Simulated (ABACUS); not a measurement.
Crystal: LiBr.

```
Br Li
1.0
     0.00000    2.75065    2.75065
     2.75065    0.00000    2.75065
     2.75065    2.75065    0.00000
Br Li
1 1
Cartesian
  2.7506 2.7506 2.7506
  0.0000 0.0000 0.0000
```

| Property | Result |
| --- | --- |
| Program | ABACUS 3.10.1 |
| Task | single point |
| Functional | PBE |
| Potentials or basis | PseudoDojo NC SR 0.4.1 PBE standard |
| Cutoff | 1361 eV |
| Density cutoff | 5442 eV |
| Basis | DZP LCAO (the cutoffs set its grid) |
| k mesh | 8 × 8 × 8 |
| Occupations | fermi-dirac, width 0.05 eV |
| Spin | no spin polarisation |

On this cell: pressure 0.5 GPa; largest force zero by symmetry; band gap on the k mesh 5.11 eV, direct.

The same run follows on a disturbed copy (atoms moved at random, drawn with an rms of 0.05 Å):

```
CELL_PARAMETERS angstrom
0.00000 2.75065 2.75065
2.75065 0.00000 2.75065
2.75065 2.75065 0.00000
ATOMIC_POSITIONS crystal
Br 0.48086 0.51112 0.50882
Li 0.01860 0.99315 0.99891
```

What changes?

The energy moves by +2.6 meV/atom; pressure 0.6 GPa; largest force 0.085 eV/Å; band gap on the k mesh 5.10 eV, direct.

Forces on the atoms (eV/Å):
```
Br  -0.054  0.054  0.037
Li   0.054 -0.054 -0.037
```

Stress tensor (GPa, compression positive):
```
 0.60  0.01  0.01
 0.01  0.60 -0.01
 0.01 -0.01  0.51
```

Caveats: the atomic orbitals were generated for these runs and aren't a published set; the basis of atomic orbitals isn't converged, which shifts pressures, moduli and gaps.

Timing: of two timed runs behind this (PBE single point; inputs of 2 atoms), the shorter took 2.6 s of wall time and the longer 4 s, on 4 MPI ranks of AMD EPYC 7B13 (Zen 3). Launch command: `OMP_NUM_THREADS=1 mpirun -np 4 abacus > log`. The hosts were shared with other jobs.
